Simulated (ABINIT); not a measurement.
# Pt (Fm-3m) in ABINIT: a series of runs, part 2 of 2

ABINIT 10.8.3 (patched build). The steps go on from the part before.

## (4) Band structure, SOGGA

Input file run.abi:

```
ndtset 2

pp_dirpath "./"
pseudos "Pt.GGA_PBE-JTH.xml"

acell 3*1.0 Angstrom
rprim
     0.0000000000     1.9609000000     1.9609000000
     1.9609000000     0.0000000000     1.9609000000
     1.9609000000     1.9609000000     0.0000000000
ntypat 1
znucl 78
natom 1
typat 1
xcart
     0.0000000000     0.0000000000     0.0000000000 Angstrom

ecut 20.0
pawecutdg 40.0

ixc -150130

occopt 3
tsmear 0.05 eV

nstep 100

iomode 3
prtwf 0
prteig 0
prtebands 0
prtden1 1
prtvha1 1
prtvclmb1 1
prtpot1 1

kptopt1 1
ngkpt1 12 12 12
nshiftk1 1
shiftk1 0.0 0.0 0.0
nband1 9
tolvrs1 1.0e-9

iscf2 -2
getden2 1
nband2 13
nbdbuf2 2
tolwfr2 1.0e-12
kptopt2 -9
ndivsm2 5
prteig2 1
prtvol2 -3
kptbounds2
     0.0000000000     0.0000000000     0.0000000000
     0.5000000000     0.0000000000     0.5000000000
     0.5000000000     0.2500000000     0.7500000000
     0.3750000000     0.3750000000     0.7500000000
     0.0000000000     0.0000000000     0.0000000000
     0.5000000000     0.5000000000     0.5000000000
     0.6250000000     0.2500000000     0.6250000000
     0.5000000000     0.2500000000     0.7500000000
     0.5000000000     0.5000000000     0.5000000000
     0.3750000000     0.3750000000     0.7500000000
```

Potentials or basis: JTH PAW PBE v2.0.

Command:

```
$ abinit run.abi > log 2>&1
```

run.abo:

```text
.Version 10.8.3 of ABINIT
 DATASET    1 : space group Fm -3 m (#225); Bravais cF (face-center cubic)
================================================================================
 Values of the parameters that define the memory need for DATASET  1.
     intxc =       0    ionmov =       0      iscf =      17    lmnmax =      18
     lnmax =       6     mgfft =      24  mpssoang =       3    mqgrid =    3001
     natom =       1  nloc_mem =       2    nspden =       1   nspinor =       1
    nsppol =       1      nsym =      48    n1xccc =       1    ntypat =       1
    occopt =       3   xclevel =       2
       mpw =         448          nfft =       13824          nkpt =          72
 PAW method is used; the additional fine FFT grid is defined by:
   mgfftf=        30    nfftf =     27000
================================================================================
================================================================================

 DATASET    2 : space group Fm -3 m (#225); Bravais cF (face-center cubic)
================================================================================
 Values of the parameters that define the memory need for DATASET  2.
     intxc =       0    ionmov =       0      iscf =      -2    lmnmax =      18
     lnmax =       6     mgfft =      24  mpssoang =       3    mqgrid =    3001
     natom =       1  nloc_mem =       2    nspden =       1   nspinor =       1
    nsppol =       1      nsym =      48    n1xccc =       1    ntypat =       1
    occopt =       3   xclevel =       2
       mpw =         448          nfft =       13824          nkpt =          87
 PAW method is used; the additional fine FFT grid is defined by:
   mgfftf=        30    nfftf =     27000
================================================================================
================================================================================

--------------------------------------------------------------------------------
------------- Echo of variables that govern the present computation ------------
--------------------------------------------------------------------------------
 -outvars: echo values of preprocessed input variables --------
            acell      1.8897261259E+00  1.8897261259E+00  1.8897261259E+00 Bohr
              amu      1.95080000E+02
             ecut      2.00000000E+01 Hartree
           getden1          0
           getden2          1
             iscf1         17
             iscf2         -2
              ixc     -150130
           jdtset        1    2
           kptopt1          1
           kptopt2         -9
         kptrlatt       12    0    0      0   12    0      0    0   12
          kptrlen1     6.28855057E+01
          kptrlen2     3.00000000E+01
            natom           1
            nband1          9
            nband2         13
           nbdbuf1          0
           nbdbuf2          2
           ndtset           2
           ndivsm1          0
           ndivsm2          5
            ngfft          24      24      24
          ngfftdg          30      30      30
             nkpt1         72
             nkpt2         87
            nstep         100
             nsym          48
           ntypat           1
           occopt           3
        pawecutdg      4.00000000E+01 Hartree
         pawxcdev           0
        prtebands           0
           prteig1          0
           prteig2          1
           prtpot1          1
[... 269 lines left out ...]
  1.4999E+00
 Non-SCF case, kpt    2 (  0.03571  0.00000  0.03571), residuals and eigenvalues=
  7.08E-13  4.48E-13  5.18E-13  2.34E-13  2.52E-13  9.28E-13  3.30E-13  9.70E-13
  3.02E-13  8.34E-13  9.55E-13  5.96E-06  1.58E-04
 -4.1065E-02  1.9605E-01  1.9906E-01  1.9906E-01  2.7616E-01  2.7873E-01
  9.0442E-01  1.0721E+00  1.0829E+00  1.0829E+00  1.2667E+00  1.4743E+00
[... 497 lines left out ...]
  5.7052E-01  7.5934E-01  9.3266E-01  1.0409E+00  1.3745E+00  1.3929E+00
  1.4151E+00
 Non-SCF case, kpt   86 (  0.38889  0.38889  0.72222), residuals and eigenvalues=
  3.89E-13  3.67E-13  4.45E-13  4.45E-13  5.62E-13  9.05E-13  6.42E-13  4.76E-13
  7.57E-13  6.52E-13  7.86E-13  6.68E-13  6.28E-13
  1.1050E-01  1.4236E-01  2.1817E-01  2.7928E-01  3.2817E-01  5.3358E-01
  5.8886E-01  7.1848E-01  9.0518E-01  1.0612E+00  1.3659E+00  1.3996E+00
  1.4042E+00
 Non-SCF case, kpt   87 (  0.37500  0.37500  0.75000), residuals and eigenvalues=
  4.27E-13  5.31E-13  4.95E-13  7.51E-13  2.72E-13  9.27E-13  2.19E-13  4.12E-13
  6.49E-13  5.30E-13  1.00E-12  8.54E-13  9.56E-13
  1.0541E-01  1.3407E-01  2.3060E-01  2.8947E-01  3.3152E-01  5.4880E-01
  5.8163E-01  7.0564E-01  8.8017E-01  1.0757E+00  1.3312E+00  1.4063E+00
  1.4292E+00

--- !ResultsGS
iteration_state: {dtset: 2, }
comment   : Summary of ground state results
lattice_vectors:
- [  0.0000000,   3.7055640,   3.7055640, ]
- [  3.7055640,   0.0000000,   3.7055640, ]
- [  3.7055640,   3.7055640,   0.0000000, ]
lattice_lengths: [   5.24046,    5.24046,    5.24046, ]
lattice_angles: [ 60.000,  60.000,  60.000, ] # degrees, (23, 13, 12)
lattice_volume:   1.0176371E+02
convergence: {deltae:  0.000E+00, res2:  0.000E+00, residm:  9.996E-13, diffor:  0.000E+00, }
etotal    :  -2.70344949E+01
entropy   :   0.00000000E+00
fermie    :   3.38320955E-01
cartesian_stress_tensor: null
pressure_GPa: null
xred      :
- [  0.0000E+00,   0.0000E+00,   0.0000E+00, Pt]
cartesian_forces: null
force_length_stats: {min: null, max: null, mean: null, }
...

 Integrated electronic density in atomic spheres:
 ------------------------------------------------
 Atom  Sphere_radius  Integrated_density
    1        2.51622          8.62722811

================================================================================

 ----iterations are completed or convergence reached----

 Mean square residual over all n,k,spin=   62.854E-14; max=  99.964E-14
 reduced coordinates (array xred) for    1 atoms
       0.000000000000      0.000000000000      0.000000000000

 cartesian coordinates (angstrom) at end:
    1      0.00000000000000     0.00000000000000     0.00000000000000
 length scales=  1.889726125908  1.889726125908  1.889726125908 bohr
              =  1.000000000000  1.000000000000  1.000000000000 angstroms
 Eigenvalues (hartree) for nkpt=  87  k points:
 kpt#   1, nband= 13, wtk=  1.00000, kpt=  0.0000  0.0000  0.0000 (reduced coord)
  -0.04359    0.19775    0.19775    0.19775    0.27805    0.27805    0.90053    1.08289
   1.08289    1.08289    1.24782    1.49981    1.49991
 kpt#   2, nband= 13, wtk=  1.00000, kpt=  0.0357  0.0000  0.0357 (reduced coord)
  -0.04106    0.19605    0.19906    0.19906    0.27616    0.27873    0.90442    1.07213
   1.08289    1.08289    1.26669    1.47426    1.49865
 kpt#   3, nband= 13, wtk=  1.00000, kpt=  0.0714  0.0000  0.0714 (reduced coord)
  -0.03356    0.19110    0.20299    0.20299    0.27067    0.28074    0.91585    1.04978
   1.08206    1.08206    1.31283    1.42965    1.42981
 kpt#   4, nband= 13, wtk=  1.00000, kpt=  0.1071  0.0000  0.1071 (reduced coord)
  -0.02133    0.18339    0.20950    0.20950    0.26216    0.28401    0.93411    1.02758
   1.07784    1.07784    1.37026    1.38838    1.38846
 kpt#   5, nband= 13, wtk=  1.00000, kpt=  0.1429  0.0000  0.1429 (reduced coord)
  -0.00483    0.17358    0.21850    0.21850    0.25159    0.28842    0.95814    1.01013
   1.06621    1.06621    1.34552    1.35918    1.35918
 kpt#   6, nband= 13, wtk=  1.00000, kpt=  0.1786  0.0000  0.1786 (reduced coord)
   0.01509    0.16242    0.22988    0.22988    0.24046    0.29380    0.98656    0.99858
[... 230 lines left out ...]
   0.10640    0.16432    0.21399    0.23481    0.33152    0.48613    0.54211    0.85648
   0.98678    0.99251    1.36054    1.38008    1.49726
 kpt#  84, nband= 13, wtk=  1.00000, kpt=  0.4167  0.4167  0.6667 (reduced coord)
   0.11379    0.15732    0.20578    0.24980    0.32931    0.51063    0.55011    0.80859
   0.96049    1.01649    1.36468    1.38625    1.45500
 kpt#  85, nband= 13, wtk=  1.00000, kpt=  0.4028  0.4028  0.6944 (reduced coord)
   0.11441    0.15047    0.20788    0.26524    0.32786    0.52333    0.57052    0.75934
   0.93266    1.04085    1.37451    1.39293    1.41505
 kpt#  86, nband= 13, wtk=  1.00000, kpt=  0.3889  0.3889  0.7222 (reduced coord)
   0.11050    0.14236    0.21817    0.27928    0.32817    0.53358    0.58886    0.71848
   0.90518    1.06125    1.36593    1.39963    1.40422
 kpt#  87, nband= 13, wtk=  1.00000, kpt=  0.3750  0.3750  0.7500 (reduced coord)
   0.10541    0.13407    0.23060    0.28947    0.33152    0.54880    0.58163    0.70564
   0.88017    1.07573    1.33123    1.40625    1.42917

== END DATASET(S) ==============================================================
================================================================================

 -outvars: echo values of variables after computation  --------
            acell      1.8897261259E+00  1.8897261259E+00  1.8897261259E+00 Bohr
           etotal1    -2.7034494874E+01
            fcart1    -0.0000000000E+00 -0.0000000000E+00 -0.0000000000E+00
            rprim      0.0000000000E+00  1.9609000000E+00  1.9609000000E+00
                       1.9609000000E+00  0.0000000000E+00  1.9609000000E+00
                       1.9609000000E+00  1.9609000000E+00  0.0000000000E+00
           strten1     9.7417663448E-05  9.7417663448E-05  9.7417663448E-05
                       0.0000000000E+00  0.0000000000E+00  0.0000000000E+00
 Calculation completed.
```

Results:

* Free energy: -735.6461 eV
* Pressure: -2.9 GPa
* Band gap on the k mesh: none (metal or under the smearing width)
* Valence electrons inside the program's atomic spheres: Pt 8.63 (radii [1.3315] Å)

Levels at the corners of the path, in eV from the Fermi level:
```
point  band 3  band 4  band 5  band 6  band 7  band 8
    Γ   -3.83   -3.83   -1.64   -1.64   15.30   20.26
    X    0.00    0.48    0.48    1.63    8.81   11.49
    W   -4.62   -2.02    0.48    7.12    8.20    8.20
    K   -2.93   -1.33   -0.18    5.73    6.62   10.00
    Γ   -3.83   -3.83   -1.64   -1.64   15.30   20.26
    L   -3.89   -0.67    0.03    0.03    5.77   14.69
    U   -2.93   -1.33   -0.18    5.73    6.62   10.00
    W   -4.62   -2.02    0.48    7.12    8.20    8.20
    L   -3.89   -0.67    0.03    0.03    5.77   14.69
    K   -2.93   -1.33   -0.18    5.73    6.62   10.00
```

Caveat: the PAW data sets were made with another functional, which shifts forces and pressure a little; spin-orbit coupling is left out, which moves the levels of the heavy elements.

## (5) Equation of state, PBEsol

Input file run.abi:

```
# Datasets: one volume each
ndtset 7
getwfk -1
scalecart1 3*0.9795861087
scalecart2 3*0.9864848297
scalecart3 3*0.9932883884
scalecart4 3*1.0000000000
scalecart5 3*1.0066227096
scalecart6 3*1.0131594038
scalecart7 3*1.0196128224

# Pseudopotentials
pp_dirpath "./"
pseudos "Pt.GGA_PBE-JTH.xml"

# Structure
acell 3*1.0
rprim
     0.0000000000     3.7055639578     3.7055639578
     3.7055639578     0.0000000000     3.7055639578
     3.7055639578     3.7055639578     0.0000000000
ntypat 1
znucl 78
natom 1
typat 1
xred
     0.0000000000     0.0000000000     0.0000000000

# Plane-wave basis
ecut 15.0
pawecutdg 30.0

# k points
kptopt 1
ngkpt 12 12 12
nshiftk 1
shiftk 0.0 0.0 0.0

# Exchange and correlation
ixc -116133

# Bands and occupations
nband 9
occopt 3
tsmear 0.05 eV

# SCF cycle
nstep 100
tolvrs 1.0e-9

# Output
iomode 3
prtwf 1
prtden 0
prteig 0
prtebands 0
enunit 2
```

Command:

```
$ abinit run.abi > log 2>&1
```

Results (log left out):

```
Equilibrium volume                      : 15.13 Å³/atom
Bulk modulus                            : 287 GPa
Pressure derivative of the bulk modulus : 5.6
```

Energy against volume, from the lowest point:
| volume (Å³/atom) | energy (meV/atom) |
| --- | --- |
| 14.175 | 62.76 |
| 14.477 | 28.08 |
| 14.778 | 7.74 |
| 15.080 | 0.00 |
| 15.381 | 3.34 |
| 15.683 | 16.24 |
| 15.985 | 37.75 |

Caveat: pressures at fixed basis lie under the slope of the energies; the PAW data sets were made with another functional, which shifts forces and pressure a little. Zero-point motion and thermal expansion aren't in these numbers.

## (6) Equation of state, BP86+D3

run.abi: that of step 5 with these lines changed.

```diff
@@ -16,7 +16,7 @@
 # Structure
-acell 3*1.0
+acell 5.2404588053 5.2404588053 5.2404588053
 rprim
-     0.0000000000     3.7055639578     3.7055639578
-     3.7055639578     0.0000000000     3.7055639578
-     3.7055639578     3.7055639578     0.0000000000
+     0.0000000000     0.7071067812     0.7071067812
+     0.7071067812     0.0000000000     0.7071067812
+     0.7071067812     0.7071067812     0.0000000000
 ntypat 1
@@ -29,4 +29,4 @@
 # Plane-wave basis
-ecut 15.0
-pawecutdg 30.0
+ecut 20.0
+pawecutdg 40.0
 
@@ -39,3 +39,4 @@
 # Exchange and correlation
-ixc -116133
+ixc -106132
+vdw_xc 6
 
@@ -56,2 +57,2 @@
 prtebands 0
-enunit 2
+enunit 1
```

Potentials or basis: JTH PAW PBE v2.0.

Command:

```
$ abinit run.abi > log 2>&1
```

The run converged. Its results:

| Quantity | Value |
| --- | --- |
| Equilibrium volume | 14.68 Å³/atom |
| Bulk modulus | 304 GPa |
| Pressure derivative of the bulk modulus | 5.8 |

Energy against volume, from the lowest point:
```
volume (Å³/atom)  energy (meV/atom)
          14.175              17.36
          14.477               2.17
          14.778               0.00
          15.080               9.03
          15.381              27.88
          15.683              55.30
          15.985              90.00
```

Caveat: pressures at fixed basis lie under the slope of the energies; the PAW data sets were made with another functional, which shifts forces and pressure a little. The run has no spin-orbit coupling, so splittings on Pt are missing.

## (7) The runs side by side

```csv
task,level,potentials or basis,cutoff (eV),dispersion computed by,fine-grid cutoff,gap on the mesh (eV),V0 of scaled cells (Å³/atom),B0 (GPa)
band structure,LDA,PseudoDojo NC SR LDA v0.4.1 standard,1034,-,-,none,-,-
equation of state,RPBE+D3(BJ),JTH PAW PBE v2.0,544,simple-dftd3 1.7.0,1088.46 eV,-,-,-
band structure,SOGGA,JTH PAW PBE v2.0,544,-,1088.46 eV,none,-,-
equation of state,PBEsol,JTH PAW PBE v2.0,408,-,816.342 eV,-,15.13,287
equation of state,BP86+D3,JTH PAW PBE v2.0,544,-,1088.46 eV,-,14.68,304
```

Alike in all rows: no spin polarisation; cell as given; k mesh 12 × 12 × 12; smearing fermi-dirac 0.05 eV.

Caveats: the PAW data sets were made with another functional, which shifts forces and pressure a little (some runs); pressures at fixed basis lie under the slope of the energies (some runs); spin-orbit coupling is left out, which moves the levels of the heavy elements (some runs); the minimum lies near or beyond the end of the volumes run (some runs).

Total energies depend on the potentials used, so only differences within one code and one set of settings carry meaning.
